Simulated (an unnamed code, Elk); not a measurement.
**Bonding profile in TlBr**

```
Tl Br
1.0
     3.97000    0.00000    0.00000
     0.00000    3.97000    0.00000
     0.00000    0.00000    3.97000
Tl Br
1 1
Cartesian
  0.0000 0.0000 0.0000
  1.9850 1.9850 1.9850
```

Atom numbers follow the list: Tl1, Br2.

Conventional cell: a = 3.970 Å, b = 3.970 Å, c = 3.970 Å, α = 90.00°, β = 90.00°, γ = 90.00°. Tl (atom 1) has 8 Br at 3.44 Å as nearest neighbours. Around Br (atom 2) lie 8 Tl at 3.44 Å.

The cell is COD entry 9008793, as deposited and not checked against the literature; nothing was relaxed. It is an old determination, and later ones may differ.

Spin–orbit coupling is left out, though it moves levels of the heavy atoms by tenths of an eV or more.

All numbers below come from DFT, PBE, all-electron APW+lo, Dirac cores, scalar-relativistic bands (Elk 11.2.3 with local patches).

Numerical set-up: a Γ-centred 6×6×6 k mesh, Fermi–Dirac smearing of 0.0136 eV, R·Kmax = 8 on the mean sphere radius, lmax = 10, no spin polarisation; the unnamed code's LAPW agrees with Elk's plain run of this crystal within 0.15 eV in the gap (where the two part, Elk's levels and gaps are left out).

The line runs from the nucleus of Br2 to its nearest neighbour, Tl1 or a periodic image of it, 3.438 Å away.

Sphere radii: Tl 2.80, Br 2.40 bohr.

The ELF can kink where the line crosses a sphere's surface.

Rows next to the minimum are withheld:

| x (Å) | density (e/Å³) | ELF |
| --- | --- | --- |
| 0.117 | 378 | 0.42 |
| 0.350 | 28.4 | 0.71 |
| 0.583 | 2.69 | 0.19 |
| 0.816 | 1.09 | 0.64 |
| 1.049 | 0.526 | 0.80 |
| 1.282 | 0.247 | 0.69 |
| 2.214 | 0.28 | 0.31 |
| 2.447 | 0.784 | 0.38 |
| 2.681 | 2.8 | 0.53 |
| 2.914 | 11.7 | 0.64 |
| 3.147 | 88.4 | 0.47 |

Problem. Where is the density lowest on the line, and how low?

Solution. 0.095 e/Å³, about 1.75 Å from Br2, where the ELF is 0.09.

Wall time with 2 atoms in the input: unnamed code, 15 s on one thread (processor not recorded). Some hosts were shared with other jobs. The unnamed code was a development build.
